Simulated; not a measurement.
Crystal: InAs.

```xyz
4
Lattice="4.3114 0.0000 0.0000 -2.1557 3.7338 0.0000 0.0000 0.0000 7.0888" Properties=species:S:1:pos:R:3 pbc="T T T"
In    0.0000    2.4892    0.0042
In    2.1557    1.2446    3.5486
As    0.0000    2.4892    2.6577
As    2.1557    1.2446    6.2021
```

Measurements of this composition are mostly on another form, of space group No. 216.

```yaml
Program: an electronic-structure code
Task: relaxation of cell and atoms
Functional: r2SCAN50
Potentials_or_basis: built-in PAW
Cutoff: "500 eV (not typed: the program's choice for these potentials)"
k_mesh: 4 × 4 × 2
Occupations: fermi-dirac, width 0.05 eV
Spin: no spin polarisation
```

At the start: volume 28.53 Å³/atom.

Where does the relaxation end?

It ends after 5 steps and the volume is 27.43 Å³/atom (-3.9 %); space group P6_3mc (No. 186, to 0.05 Å).

Step by step:
| step | energy change (eV) | largest force (eV/Å) | volume (Å³) |
| --- | --- | --- | --- |
| 1 | 0.0000 | 0.0061 | 114.11 |
| 2 | -0.0126 | 0.0089 | 106.32 |
| 3 | -0.0377 | 0.0063 | 109.95 |
| 4 | -0.0378 | 0.0059 | 109.72 |
| 5 | -0.0374 | 0.0059 | 109.72 |

Final structure:
```yaml
crystal:
  lattice:
    - [4.26501, 0.00000, 0.00000]
    - [-2.13250, 3.69360, 0.00000]
    - [0.00000, 0.00000, 6.96478]
  atoms:
    - { symbol: In, position: [0.33333, 0.66667, 0.00021] }
    - { symbol: In, position: [0.66667, 0.33333, 0.50021] }
    - { symbol: As, position: [0.33333, 0.66667, 0.37529] }
    - { symbol: As, position: [0.66667, 0.33333, 0.87529] }
```

Caveat: the k mesh is coarse (spacing up to 0.44 Å⁻¹), so the values aren't converged, least of all with exact exchange; the plane-wave basis is chosen anew once the cell has moved, so the energies of steps on either side of that aren't comparable; the PAW data sets come from PBE, with cores solved anew for the run's functional, which leaves a small shift of forces and pressure.

Cost: the r2SCAN50 cell relaxation behind this (4 atoms in its input) took 1.9 min of wall time on 2 threads of Intel Xeon 6975P-C (Granite Rapids), with a peak memory of 1.7 GiB. Launch command: `dft run input.yaml --threads 2 --pin off --max-ram 5632MiB --backend cpu --events-out ev --progress --plain --runs-dir out`. The host was shared, so the time is rough. The program was a development build.
